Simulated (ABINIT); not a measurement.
YSb:

```
Sb Y
1.0
     0.00000    3.09500    3.09500
     3.09500    0.00000    3.09500
     3.09500    3.09500    0.00000
Sb Y
1 1
Cartesian
  0.0000 0.0000 0.0000
  3.0950 3.0950 3.0950
```

* Program: ABINIT 10.8.3 (patched build)
* Task: relaxation of cell and atoms
* Functional: LDA
* Potentials or basis: JTH PAW LDA v2.0
* Cutoff: 435 eV
* k mesh: 6 × 6 × 6
* Occupations: fermi-dirac, width 0.05 eV
* Spin: no spin polarisation

At the start: pressure -3.9 GPa; volume 29.65 Å³/atom.

Question: Where does the relaxation end?

Answer: Over 5 steps the energy falls by 23.3 meV/atom and the volume is 27.81 Å³/atom (-6.2 %); space group Fm-3m (No. 225, to 0.05 Å).

The path:
| step | energy change (eV) | largest force (eV/Å) | pressure (GPa) | volume (Å³) |
| --- | --- | --- | --- | --- |
| 1 | 0.0000 | 0.0000 | -3.87 | 59.29 |
| 2 | -0.0155 | 0.0000 | -3.22 | 58.60 |
| 3 | -0.0465 | 0.0000 | 0.26 | 55.42 |
| 4 | -0.0467 | 0.0000 | -0.02 | 55.64 |
| 5 | -0.0467 | 0.0000 | 0.00 | 55.63 |

Final structure:
```
CELL_PARAMETERS angstrom
0.00000 3.02986 3.02986
3.02986 0.00000 3.02986
3.02986 3.02986 0.00000
ATOMIC_POSITIONS crystal
Sb 0.00000 0.00000 0.00000
Y 0.50000 0.50000 0.50000
```

Time and hardware: a run of the LDA cell relaxation behind this (2 atoms in its input) took 19 s on 4 MPI ranks of Arm Neoverse V2. Command: `mpirun --bind-to none -np 4 abinit run.abi > log 2>&1`. The host was shared with other jobs.
